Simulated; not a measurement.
Ti$_{2}$Ga: how the free axis answers a strain

Ti$_{2}$Ga, P6_3/mmc, a = 4.475 Å, c = 5.386 Å. The structure is a COD entry; whether it is the stable form wasn't checked. The program: PBEsol, PAW, 420 eV, Γ-centred 12×12×8 mesh on 6 atoms, Gaussian smearing 0.10 eV; no spin polarisation. Series: uniaxial strain along c, with a, b and atoms relaxed; x is the strain in per cent. y is the change of a in per cent of 4.475 Å.

| x (%) | y (%) |
| --- | --- |
| -6.0 | ? |
| -4.0 | 0.80 |
| -2.0 | 0.39 |
| 0.0 | 0.00 |
| 2.0 | -0.36 |
| 4.0 | -0.68 |
| 6.0 | -0.98 |

Problem. Fit y = c1 x + c2 x² to the other rows, say what c1 measures, and predict the missing y.

Solution. Least squares on the rows shown. y = −0.1856 x + 0.003719 x². So −c1 = 0.186 is Poisson's ratio for this pair of axes. At x = -6.0 the fit asked for gives 1.25 %. The run gave 1.17 %, so the fit is 0.08 % too high, 3.7 % of the span of the series, against an rms of 0.003 % on the fitted rows. The row lies outside the fitted range. With a term in x³ added, a fit to the same known rows predicts 1.24 %, no real gain.

Wall time of the runs with 6 atoms in the input, where recorded: PBEsol single point, 14 s; PBEsol cell relaxation (6 runs), 2.4 to 2.6 min each. They ran on one thread of Intel Xeon Platinum 8488C (Sapphire Rapids). Each time covers all that its run computed. The hosts were shared, and the program was a development build.
